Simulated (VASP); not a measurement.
**PtS: single point with PBEsol**

PtS:

```
Pt S
1.0
     3.05973    0.00000    0.00000
    -1.52986    2.64980    0.00000
     0.00000    0.00000    3.38237
Pt S
1 1
Direct
  0.00000 0.00000 0.00000
  0.66667 0.33333 0.50000
```

The cell comes from a database or a generator and needn't be the stable form of this composition.

The cell isn't the ideal one: Hf replaced by Pt, lengths x 0.916, strained and moved within the space group.

```json
{
 "Program": "VASP 6.6.1",
 "Task": "single point",
 "Functional": "PBEsol",
 "Potentials or basis": "VASP PAW PBE potentials, release 64 (Pt, S)",
 "Cutoff": "520 eV",
 "k mesh": "15 × 15 × 12",
 "Occupations": "gaussian, width 0.1 eV",
 "Spin": "no spin polarisation"
}
```

```json
{"Pressure": "31.4 GPa", "Band gap on the k mesh": "none (metal or under the smearing width)"}
```

Stress tensor (GPa, compression positive):
```
29.97  0.00  0.00
 0.00 29.97  0.00
 0.00  0.00 34.14
```

Levels at points of the mesh, in eV from the Fermi level:
| k point | band 6 | band 7 | band 8 | band 9 | band 10 | band 11 |
| --- | --- | --- | --- | --- | --- | --- |
| (0.00, 0.00, 0.00) | -3.06 | -3.06 | 0.84 | 0.84 | 1.94 | 7.01 |
| (0.00, 0.00, 0.50) | -4.33 | -3.35 | 0.58 | 0.58 | 6.79 | 6.85 |

It took 41 s on 1 thread of Intel(R) Xeon(R) Platinum 8488C (Sapphire Rapids), on a shared host, peak memory 0.2 GiB.

Caveat: so large a pressure means that the cell lies far from this level's equilibrium, or that cutoff or potentials fall short; the potentials were made for another functional, which shifts forces and pressure. Spin-orbit coupling is left out, which matters for the levels of Pt.
